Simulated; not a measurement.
# SnSb

```
Sn Sb
1.0
     0.00000    3.06500    3.06500
     3.06500    0.00000    3.06500
     3.06500    3.06500    0.00000
Sn Sb
1 1
Cartesian
  0.0000 0.0000 0.0000
  3.0650 3.0650 3.0650
```

Atoms are numbered in the order listed.

The cell is COD entry 9008724, as deposited and not checked against the literature; nothing was relaxed.

No spin–orbit coupling, which matters for the heavy atoms here.

Methods: DFT, PBE, all-electron LAPW, scalar-relativistic; DFT, PBE, PAW with the program's default frozen-core files, scalar-relativistic.

For LAPW: a Γ-centred 9×9×9 k mesh, Fermi–Dirac smearing of 0.03 eV, basis error target 1 meV/atom, no spin polarisation. PAW takes a cutoff of 420 eV at this cell. The runs share mesh, smearing and spin set-up. Values come from LAPW unless marked.

```yaml
Löwdin_charges_with_0.05_e_of_the_cell_spilling_out_of_the_atomic_basis_so_their_sizes_and_signs_hang_on_that_basis: Sn1 0.02, Sb2 0.03 e
Density_of_states_at_the_Fermi_level_0.2_eV_bin: 1.04 states/eV per cell
Volume_per_atom: 28.79 Å³
```

Task: Bader charges (from the PAW run): what does the calculation give?

Result: Sn1 +0.32, Sb2 -0.32 e.

Task: Band gap: what does the calculation give?

Result: none: with an odd electron count and no spin polarisation the bands can't all be full, a metal in this set-up (spin order or a larger cell could open a gap).

Task: Predict this quantity. Pressure at this cell.

Result: 1.64 GPa.

Time and hardware: of two timed runs behind this (inputs of 2 atoms), the shorter needed 15 s of wall time and the longer 20 s, on one thread (processor not recorded). Launch command: `dft run input.yaml --threads 1 --pin off --max-ram 2048MiB --backend cpu --events-out ev --progress --plain --runs-dir out`. The program was a development build.
